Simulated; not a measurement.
# Au2S: the cost of one run

Method: DFT PBE, scalar-relativistic, plane waves, PAW.

71 further runs of the same task are left out: 71 set aside as unsound or not needed.

### 1 The structure to begin with

The structure is cubic, space group Pn-3m (No. 224). Conventional cell: a = 5.332 Å, b = 5.332 Å, c = 5.332 Å, α = 90.00°, β = 90.00°, γ = 90.00°. S (site symmetry -43m) is surrounded by 4 Au at 2.31 Å. Au (site symmetry -3m) has 2 S at 2.31 Å as nearest neighbours.

Coordinates:

```xyz
6
Lattice="5.3322 0.0000 0.0000 0.0000 5.3322 0.0000 0.0000 0.0000 5.3322" Properties=species:S:1:pos:R:3 pbc="T T T"
S     0.0000    0.0000    0.0000
S     2.6661    2.6661    2.6661
Au    1.3331    1.3331    1.3331
Au    1.3331    3.9992    3.9992
Au    3.9992    3.9992    1.3331
Au    3.9992    1.3331    3.9992
```

This cell was relaxed beforehand with the same method: volume 25.27 Å³/atom, gap on the mesh 1.96 eV.

### 2 Plan of the line

The energy is mapped over volume and the cell's shape.

- volume per atom: 11 values from 21.23 to 29.31 Å³
- c/a of the conventional cell: 11 values from 0.886 to 1.128

Nothing else is relaxed (symmetry fixes all fractional coordinates). Energies count from the relaxed crystal. Points are written as (first, second).

### 3 The run at (21.23 Å³, 0.930)

Contents of input.yaml:

```yaml
crystal:
  lattice:
    - [5.1539579554, 0.0, 0.0]
    - [0.0, 5.1539579554, 0.0]
    - [0.0, 0.0, 4.7942116901]
  atoms:
    - { symbol: S, position: [0.0, 0.0, 0.0] }
    - { symbol: S, position: [0.5, 0.5, 0.5] }
    - { symbol: Au, position: [0.25, 0.25, 0.25] }
    - { symbol: Au, position: [0.25, 0.75, 0.75] }
    - { symbol: Au, position: [0.75, 0.75, 0.25] }
    - { symbol: Au, position: [0.75, 0.25, 0.75] }
basis:
  ecutwfc: 280.0
kpoints:
  mp_grid: { grid: [6, 6, 6] }
hamiltonian:
  xc: pbe
scf:
  occupations: { method: gaussian, width: 0.05 }
output:
  forces: true
  stress: true
  eigenvalues: true
```

Started as:

```bash
$ dft run input.yaml --threads 2 --pin off --max-ram 4096MiB --backend cpu --events-out ev --progress --plain --runs-dir out
```

Q: Estimate wall time and peak memory on 2 threads of Arm Neoverse V2, shared host.

About 3.1 s, with a peak of 0.4 GiB.
